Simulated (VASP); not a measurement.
Wanted: the native input for a VASP 6.6.1 run.

```yaml
Task: single point
Functional: PBEsol
Potentials_or_basis: VASP PAW PBE potentials, release 64 (Mg, Se)
Cutoff: 520 eV
k_mesh: 6 × 6 × 4
Occupations: gaussian, width 0.05 eV
Spin: no spin polarisation
Dipole_correction: no
Further_INCAR_settings: ALGO = Fast; EDIFF = 1e-07; NBANDS = 16
```

The structure of MgSe lies in POSCAR:

```
MgSe
1.0
    4.2200654990      0.0000000000      0.0000000000
   -2.1100327495      3.6546839278      0.0000000000
    0.0000000000      0.0000000000      6.7830314431
Mg Se
2 2
Direct
    0.6666666667      0.3333333333      0.4976091888
    0.3333333333      0.6666666667      0.9976091888
    0.6666666667      0.3333333333      0.8773908112
    0.3333333333      0.6666666667      0.3773908112
```

The cell comes from a database or a generator and needn't be the stable form of this composition.

One way to write it, as run:

INCAR

```
SYSTEM = MgSe
ALGO = Fast ; EDIFF = 1E-7
ENCUT = 520 ; GGA = PS
ISIF = 2 ; ISMEAR = 0
LASPH = .True. ; LCHARG = .True.
LELF = .True. ; LREAL = .False.
LVHAR = .True. ; LWAVE = .False.
NBANDS = 16 ; NELM = 80
PREC = Accurate ; SIGMA = 0.05
```

KPOINTS

```
k-points
0
Gamma
  6 6 4
  0 0 0
```

Potentials or basis: VASP PAW PBE potentials, release 64 (Mg, Se).

Launch:

```sh
$ cat potpaw_PBE.64/Mg/POTCAR potpaw_PBE.64/Se/POTCAR > POTCAR
$ mpirun -np 1 vasp_std > vasp.out
```

It gave:

```
Pressure               : 0.0 GPa
Band gap on the k mesh : 2.52 eV, direct
```

Caveat: the PAW data sets were made with another functional, which shifts forces and pressure a little.

It took 30 s on 1 thread of Intel(R) Xeon(R) Platinum 8259CL CPU @ 2.50GHz (Skylake/Cascade Lake) (shared host), peak memory 0.22 GiB.
